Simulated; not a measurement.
# BaZn2As2 (I4/mmm): a series of runs

One crystal, BaZn2As2, is run at these levels: PBEsol, LDA; tasks: band structure.

All numbers are computed with an electronic-structure code; they aren't measurements. Logs are shortened: lines on timing, memory, paths and dates and some standing lists are left out, and cuts for length are marked.

**Experimental background.**

“Narrow Bandgap in beta-BaZn2As2 and Its Chemical Origins”, 2015, arxiv:1502.03522 reports, for a ceramic of BaZn2As2: band gap 0.23 eV.

The results are compared with them further down.

**1. Starting point**

It takes space group I4/mmm (No. 139, tetragonal). The conventional cell has a = 4.108 Å, b = 4.108 Å, c = 13.622 Å, α = 90.00°, β = 90.00°, γ = 90.00°. Ba (site symmetry 4/mmm) is surrounded by 8 As at 3.46 Å and 8 Zn at 3.98 Å. As (site symmetry 4mm) is surrounded by 4 Zn at 2.55 Å. Around Zn (site symmetry -4m2) lie 4 As at 2.55 Å and 4 Zn at 2.90 Å.

The cell is a database's computed one.

**2. Band structure, PBEsol**

input.yaml reads:

```yaml
crystal:
  lattice:
    - [-2.0537858606, 2.0537858606, 6.8109733398]
    - [2.0537858606, -2.0537858606, 6.8109733398]
    - [2.0537858606, 2.0537858606, -6.8109733398]
  atoms:
    - { symbol: Ba, position: [0.0, 0.0, 0.0] }
    - { symbol: As, position: [0.36138912, 0.36138912, 0.0] }
    - { symbol: As, position: [0.63861088, 0.63861088, 0.0] }
    - { symbol: Zn, position: [0.25, 0.75, 0.5] }
    - { symbol: Zn, position: [0.75, 0.25, 0.5] }
kpoints:
  mp_grid: { grid: [9, 9, 9] }
  band_path:
    path:
      - [0.0, 0.0, 0.0]
      - [0.0, 0.0, 0.5]
      - [-0.0454634054, 0.0454634054, 0.5]
      - [-0.2727317027, 0.2727317027, 0.2727317027]
      - [0.0, 0.0, 0.0]
      - [0.5, 0.5, -0.5]
      - [0.2727317027, 0.7272682973, -0.2727317027]
      - [0.0, 0.5, 0.0]
    npoints: 12
scf:
  occupations: { method: fermi_dirac, width: 0.05 }
hamiltonian:
  xc: pbesol
  pseudopotentials: { kind: all_electron, lapw: { basis_error: 0.002 } }
output:
  forces: true
  stress: true
  eigenvalues: true
```

Potentials or basis: all-electron LAPW, scalar-relativistic.

Launch:

```
$ dft run input.yaml --threads 4 --pin off --max-ram 12288MiB --backend cpu --events-out ev --progress --plain --runs-dir out
```

The log of the run:

```text
Warning: RAYON_NUM_THREADS=4 ignored (pool sized by the plan → 4); use --threads N
LAPW: plane waves up to 8.309 Å⁻¹, error target 2.0e-3 eV per atom; small_component_spin mean_spin; Zn in spheres of 1.294 Å, 20 of its electrons in bands, Dirac shells []; As in spheres of 1.260 Å, 23 of its electrons in bands, Dirac shells []; Ba in spheres of 1.294 Å, 28 of its electrons in bands, Dirac shells [] (how accurate: hamiltonian.pseudopotentials.lapw.basis_error, Limitations)
Engine: dft, x86_64-unknown-linux-gnu
Pseudopotentials: kind: all_electron
Pseudopotential: Ba, LAPW, valence charge 28, lapw/all_electron/scalar/gaussian/Ba, Koelling and Harmon's equation, gaussian nucleus
Pseudopotential: As, LAPW, valence charge 23, lapw/all_electron/scalar/gaussian/As, Koelling and Harmon's equation, gaussian nucleus
Pseudopotential: Zn, LAPW, valence charge 20, lapw/all_electron/scalar/gaussian/Zn, Koelling and Harmon's equation, gaussian nucleus
Functional definition: PBEsol
  exchange = pbesol_x
  correlation = pbesol_c
Crystal: 5 atoms, lattice volume = 114.916 Å³
Basis set: ecut = 263.04188248659887 eV, 1159 PW (Γ), FFT grids on a1+a3, a2+a3, a3, exchange–correlation at level 2
Bands: 69, of which v1, the nominal top of the filled ones, is band 57 counted from 1 (56 counted from 0)
Symmetry: 16 space group operations
Space group: I4/mmm (ITA 139), of the structure as read, at distance tolerance 4.9e-5 Å
k-points: 75 of 729
Non-local potential: Ba, projectors of the file, none
Non-local potential: As, projectors of the file, none
Non-local potential: Zn, projectors of the file, none
Initial density: superposition of atomic densities (chi_scale 0.1, normalization cell, long waves kept (reshape's long-wave potential 0.10 eV rms))
Initial wavefunctions: plane waves of lowest kinetic energy (no species holds an atomic orbital)
Functional: x = pbesol(κ = 0.804, μ = 0.12345679012345678), c = pbesol(β = 0.046)
iter 1 solved again at ethr=2.83e-3 eV; its pass at ethr=1.00e-1 eV (dr2=3.22e0 eV) is discarded
SCF iter   1: F=—  HF=-441921.324820 eV  |F-HF|=—  |Δ(HF+E_count)|=         —  Δρ=2.96e-2  dr2=3.23e0  ethr=2.83e-3  ⟨swp⟩=2.0  Hψ=32768  notcnv=0
preconditioner: auto → Resta (q_TF=auto, 2.725 Å⁻¹)  ε∞=5.5  [insulator: Δε(μ)=0.172 eV  Ē_g=10.633 eV  σ=0.050 eV  W_gap=0.57  n_scr=32 (ndim 8)  ℏωp=22.4 eV  f_vac=0.006  D(μ)=0.11/eV (n_scr^D=0)  ε∞_Penn≈5.5]
SCF iter   2: F=—  HF=-441920.515340 eV  |F-HF|=—  |Δ(HF+E_count)|=   8.09e-1  Δρ=1.21e-2  dr2=3.88e-1  ethr=2.83e-3  ⟨swp⟩=3.0  Hψ=16224  notcnv=0
preconditioner: auto → Kerker (q_TF=auto, 2.725 Å⁻¹)  [metal: Δε(μ)=0.063 eV  Ē_g=11.825 eV  σ=0.050 eV  W_gap=0.31  n_scr=32 (ndim 8)  ℏωp=22.4 eV  f_vac=0.013 (ignored in choosing the arm: the first look at the density read no void)  D(μ)=0.13/eV (n_scr^D=0)]
SCF iter   3: F=—  HF=-441920.299438 eV  |F-HF|=—  |Δ(HF+E_count)|=   2.16e-1  Δρ=1.24e-2  dr2=4.85e-1  ethr=3.40e-4  ⟨swp⟩=3.0  Hψ=15987  notcnv=0
SCF iter   4: F=—  HF=-441920.186469 eV  |F-HF|=—  |Δ(HF+E_count)|=   1.13e-1  Δρ=7.22e-3  dr2=1.54e-1  ethr=3.40e-4  ⟨swp⟩=2.0  Hψ=15306  notcnv=0
iter 5 solved again at ethr=9.38e-6 eV; its pass at ethr=1.35e-4 eV (dr2=1.07e-2 eV) is discarded
SCF iter   5: F=—  HF=-441920.157696 eV  |F-HF|=—  |Δ(HF+E_count)|=         —  Δρ=1.88e-3  dr2=1.07e-2  ethr=9.38e-6  ⟨swp⟩=2.0  Hψ=26267  notcnv=0
the basis was enlarged: its passes take 55.6 KiB over the memory plan, 4 of 4 planned eigensolver slots
SCF iter   6: F=—  HF=-441920.155453 eV  |F-HF|=—  |Δ(HF+E_count)|=   2.24e-3  Δρ=6.12e-4  dr2=7.78e-4  ethr=9.36e-6  ⟨swp⟩=2.6  Hψ=14931  notcnv=0
SCF iter   7: F=—  HF=-441920.155504 eV  |F-HF|=—  |Δ(HF+E_count)|=   5.12e-5  Δρ=2.91e-4  dr2=2.08e-4  ethr=6.83e-7  ⟨swp⟩=2.1  Hψ=14884  notcnv=0
SCF iter   8: F=—  HF=-441920.155541 eV  |F-HF|=—  |Δ(HF+E_count)|=   3.72e-5  Δρ=1.13e-4  dr2=3.34e-5  ethr=1.83e-7  ⟨swp⟩=3.0  Hψ=15157  notcnv=0
SCF iter   9: F=—  HF=-441920.155539 eV  |F-HF|=—  |Δ(HF+E_count)|=   2.14e-6  Δρ=4.75e-5  dr2=4.79e-6  ethr=2.93e-8  ⟨swp⟩=3.0  Hψ=15176  notcnv=0
SCF iter  10: F=—  HF=-441920.155538 eV  |F-HF|=—  |Δ(HF+E_count)|=   9.91e-7  Δρ=2.03e-5  dr2=7.23e-7  ethr=4.20e-9  ⟨swp⟩=2.0  Hψ=14874  notcnv=0
SCF iter  11: F=—  HF=-441920.155538 eV  |F-HF|=—  |Δ(HF+E_count)|=   2.51e-8  Δρ=8.28e-6  dr2=1.38e-7  ethr=6.34e-10  ⟨swp⟩=2.5  Hψ=14926  notcnv=0
SCF iter  12: F=-441920.155538 eV  HF=-441920.155538 eV  |F-HF|=8.09e-8  |Δ(HF+E_count)|=   9.37e-9  Δρ=4.15e-6  dr2=4.13e-8  ethr=1.21e-10  ⟨swp⟩=2.5  Hψ=14923  notcnv=0
SCF 1 converged in 12 iterations: F = -441920.155538 eV  dr2 = 4.13e-8
NSCF: frozen V_eff on 85 k-points
SCF converged after 12 iterations
Free energy (F): -441920.155538 eV
Harris-Foulkes:  -441920.155538 eV  (|F-HF|=8.09e-8)
Internal energy: -441920.153454 eV  (E = F + TS)
E sigma→0 (E₀):  -441920.154496 eV
Entropy (-TS):   -0.002084 eV (-0.417 meV/atom)
Fermi energy:    11.977767 eV
--- Per-component energies (eV) ---
  E_band       = -5795.636743
  E_kinetic    = 460914.956486
  E_xc         = -13607.081362
  E_electrostatic = -889228.028577  (all electrons and nuclei)
  E_smearing   = -0.002084  (= −TS)
  E_closure    = 0.000000  (closes the sum)
  E_atoms      = -441901.372000  (free atoms, spherical and without spin; not in F)
  Σ components = -441920.155538   (vs F -441920.155538, Δ=0.00e0)
  Basis errors (estimates in eV, not in F): energy 7.9e-4 per atom: plane waves 7.1e-4 (4.2e-4 summed), levels above the bands 1.2e-55, relativity 9.1e-9, radial functions 7.6e-5, core shells 7.9e-10; eigenvalues (radial functions only) 7.4e-6; not estimated: angular momenta, meshes, grids; target (lapw.basis_error) 2.0e-3; muffin-tin radii Zn 1.294 Å, As 1.260 Å, Ba 1.294 Å
--- Forces (eV/Å), atoms counted from 1 ---
  atom   1  Ba     0.00000000    -0.00000000    -0.00000000
  atom   2  As     0.00000000     0.00000000     0.20727740
  atom   3  As    -0.00000000     0.00000000    -0.20727740
  atom   4  Zn     0.00000000     0.00000000     0.00000000
  atom   5  Zn    -0.00000000     0.00000000    -0.00000000
  max |Σ_I F_I| component: 1.82e-17 eV/Å
--- Stress (GPa, compression-positive) ---
       -1.398544      -0.000000      -0.000000
       -0.000000      -1.398544      -0.000000
       -0.000000      -0.000000      -1.745067
  P = ⅓ Tr σ = -1.5141 GPa (-15.141 kbar)
--- Band table (eV; the first three rows and the last of 75) ---
  k-point 0: bands = ["-225.8389", "-172.2102", "-172.2102", "-163.0552", "-163.0552", "-163.0492", "-115.7736", "-115.7736", "-115.7687", "-115.7687", "-115.7687", "-115.7687", "-113.9401", "-113.9395", "-71.9838", "-71.9775", "-71.9773", "-71.9732", "-71.9732", "-68.2695", "-68.2695", "-68.2637", "-68.2637", "-68.2592", "-68.2582", "-23.0253", "-23.0253", "-23.0251", "-23.0251", "-23.0199", "-23.0196", "-23.0190", "-23.0179", "-23.0154", "-23.0151", "-16.2427", "-1.6754", "-1.2235", "-1.2235", "-0.0683", "1.5631", "4.3297", "4.3747", "4.4557", "4.4557", "4.6439", "4.8225", "4.8225", "4.8963", "4.9830", "5.1972", "6.9328", "9.5421", "9.5421", "11.8844", "11.8844", "12.1205", "12.2980", "12.6706", "13.2273", "14.0986", "14.6734", "15.9397", "15.9397", "16.6974", "17.4384", "18.4217", "18.5981", "18.5981"]
  k-point 1: bands = ["-225.8389", "-172.2102", "-172.2102", "-163.0552", "-163.0552", "-163.0492", "-115.7736", "-115.7736", "-115.7687", "-115.7687", "-115.7687", "-115.7687", "-113.9401", "-113.9395", "-71.9838", "-71.9775", "-71.9773", "-71.9732", "-71.9732", "-68.2696", "-68.2688", "-68.2645", "-68.2637", "-68.2591", "-68.2583", "-23.0253", "-23.0252", "-23.0252", "-23.0251", "-23.0197", "-23.0195", "-23.0189", "-23.0178", "-23.0155", "-23.0152", "-16.2329", "-1.6262", "-1.3663", "-1.2846", "0.1633", "1.5188", "4.3385", "4.4417", "4.4595", "4.4976", "4.5948", "4.8253", "4.8788", "4.9026", "4.9547", "5.1172", "7.0585", "8.8597", "9.3471", "10.8949", "11.1343", "11.9071", "13.2139", "13.7073", "14.1756", "14.5930", "14.7899", "15.5671", "16.5641", "16.7367", "17.0609", "17.4093", "17.6394", "18.3845"]
  k-point 2: bands = ["-225.8389", "-172.2102", "-172.2102", "-163.0552", "-163.0552", "-163.0492", "-115.7736", "-115.7736", "-115.7687", "-115.7687", "-115.7687", "-115.7687", "-113.9400", "-113.9396", "-71.9838", "-71.9775", "-71.9773", "-71.9732", "-71.9732", "-68.2697", "-68.2669", "-68.2663", "-68.2636", "-68.2590", "-68.2584", "-23.0255", "-23.0255", "-23.0252", "-23.0251", "-23.0192", "-23.0191", "-23.0188", "-23.0176", "-23.0156", "-23.0154", "-16.2083", "-1.5815", "-1.5118", "-1.4346", "0.6317", "1.4435", "4.3138", "4.5135", "4.5702", "4.6083", "4.6171", "4.7936", "4.8257", "4.8863", "4.9414", "5.0023", "7.1291", "7.9124", "8.8970", "10.1016", "10.3500", "11.6190", "14.0355", "14.4183", "14.4580", "14.8909", "15.0157", "15.4286", "16.2244", "16.2923", "17.7624", "17.9581", "18.4131", "18.5079"]
  k-point 74: bands = ["-225.8389", "-172.2102", "-172.2102", "-163.0552", "-163.0552", "-163.0492", "-115.7736", "-115.7736", "-115.7687", "-115.7687", "-115.7687", "-115.7687", "-113.9401", "-113.9395", "-71.9838", "-71.9775", "-71.9773", "-71.9732", "-71.9731", "-68.2693", "-68.2693", "-68.2639", "-68.2639", "-68.2591", "-68.2583", "-23.0256", "-23.0256", "-23.0248", "-23.0248", "-23.0198", "-23.0195", "-23.0190", "-23.0177", "-23.0154", "-23.0152", "-16.2377", "-1.7625", "-1.3276", "-1.2154", "0.5218", "1.1140", "4.3432", "4.4332", "4.4625", "4.4670", "4.4971", "4.8104", "4.8431", "4.8866", "4.9682", "5.1576", "8.0981", "8.8709", "9.7943", "9.8111", "11.3425", "11.6184", "12.1782", "13.2652", "14.0843", "14.9258", "15.6902", "15.7107", "15.8062", "16.6215", "17.4576", "17.5833", "17.6375", "19.0314"]
```

It took 1.9 min on 4 threads of Intel Xeon at 2.50GHz (Skylake/Cascade Lake), shared host; peak memory 1.2 GiB.

Results:

```yaml
Free_energy: -441920.1555 eV
Pressure: -1.5 GPa
Largest_force: 0.207 eV/Å
Band_gap_along_the_path: none (metal or under the smearing width)
```

Forces in eV/Å, atoms in the order of the input:
```
Ba   0.000  0.000  0.000
As   0.000  0.000  0.207
As   0.000  0.000 -0.207
Zn   0.000  0.000  0.000
Zn   0.000  0.000  0.000
```

Levels at the corners of the path, in eV from the Fermi level:
| point | band 54 | band 55 | band 56 | band 57 | band 58 | band 59 | band 60 | band 61 |
| --- | --- | --- | --- | --- | --- | --- | --- | --- |
| Γ | -2.44 | -0.09 | -0.09 | 0.14 | 0.32 | 0.69 | 1.25 | 2.12 |
| X | -3.67 | -3.31 | -2.64 | -2.26 | 1.08 | 1.64 | 2.84 | 3.55 |
| Y | -3.65 | -3.27 | -2.69 | -2.27 | 1.21 | 1.78 | 2.80 | 3.58 |
| S | -2.00 | -1.33 | -1.14 | -0.55 | 0.62 | 1.57 | 1.99 | 2.98 |
| Γ | -2.44 | -0.09 | -0.09 | 0.14 | 0.32 | 0.69 | 1.25 | 2.12 |
| Z | -2.25 | -2.25 | -0.39 | -0.39 | -0.18 | 0.80 | 2.11 | 3.26 |
| S1 | -2.00 | -1.33 | -1.14 | -0.55 | 0.62 | 1.57 | 1.99 | 2.98 |
| N | -1.75 | -1.64 | -1.21 | -0.72 | 0.93 | 1.77 | 2.35 | 2.81 |

Caveat: spin-orbit coupling is left out, which moves the levels of the heavy elements.

**3. Band structure, LDA**

Changes to input.yaml since step 2:

```diff
@@ -27,3 +27,3 @@
 hamiltonian:
-  xc: pbesol
+  xc: lda
   pseudopotentials: { kind: all_electron, lapw: { basis_error: 0.002 } }
```

Potentials or basis: all-electron LAPW, scalar-relativistic.

Launch:

```
$ dft run input.yaml --threads 4 --pin off --max-ram 12288MiB --backend cpu --events-out ev --progress --plain --runs-dir out
```

Wall time 2 min (4 threads of Intel Xeon at 2.50GHz (Skylake/Cascade Lake), shared host); peak memory 1.2 GiB.

It converged, with:

```
Free energy             : -441689.6704 eV
Pressure                : -3.6 GPa
Largest force           : 0.031 eV/Å
Band gap along the path : none (metal or under the smearing width)
```

Forces on the atoms (eV/Å):
```
Ba   0.000  0.000  0.000
As   0.000  0.000  0.031
As   0.000  0.000 -0.031
Zn   0.000  0.000  0.000
Zn   0.000  0.000  0.000
```

Stress tensor (GPa, compression positive):
```
-3.57  0.00  0.00
 0.00 -3.57  0.00
 0.00  0.00 -3.78
```

Levels at the corners of the path, in eV from the Fermi level:
| point | band 55 | band 56 | band 57 | band 58 | band 59 | band 60 |
| --- | --- | --- | --- | --- | --- | --- |
| Γ | -0.08 | -0.08 | 0.15 | 0.30 | 0.62 | 1.16 |
| X | -3.28 | -2.61 | -2.23 | 1.08 | 1.61 | 2.82 |
| Y | -3.24 | -2.66 | -2.24 | 1.21 | 1.75 | 2.78 |
| S | -1.31 | -1.12 | -0.54 | 0.59 | 1.53 | 1.96 |
| Γ | -0.08 | -0.08 | 0.15 | 0.30 | 0.62 | 1.16 |
| Z | -2.22 | -0.38 | -0.38 | -0.22 | 0.81 | 2.01 |
| S1 | -1.31 | -1.12 | -0.54 | 0.59 | 1.53 | 1.96 |
| N | -1.63 | -1.20 | -0.70 | 0.89 | 1.74 | 2.30 |

Caveat: spin-orbit coupling is left out, which moves the levels of the heavy elements.

**4. Against experiment**

Step 2. Measured gap of BaZn2As2: 0.23 eV (ceramic; “Narrow Bandgap in beta-BaZn2As2 and Its Chemical Origins”, 2015, arxiv:1502.03522). This calculation gives 0.00 eV (-0.23 eV). Spin-orbit coupling on As, Ba is left out. The value is that of PBEsol, without temperature or zero-point motion. Semilocal functionals fall short of measured gaps as a rule. The cell is a database's relaxed one, not the measured one, which moves gaps too.

Step 3. Against the measured gap of BaZn2As2, 0.23 eV (ceramic; “Narrow Bandgap in beta-BaZn2As2 and Its Chemical Origins”, 2015, arxiv:1502.03522), the calculated 0.00 eV is off by -0.23 eV. Spin-orbit coupling on As, Ba is left out. The value is that of LDA, without temperature or zero-point motion. Semilocal functionals fall short of measured gaps as a rule. The cell is a database's relaxed one, not the measured one, which moves gaps too.
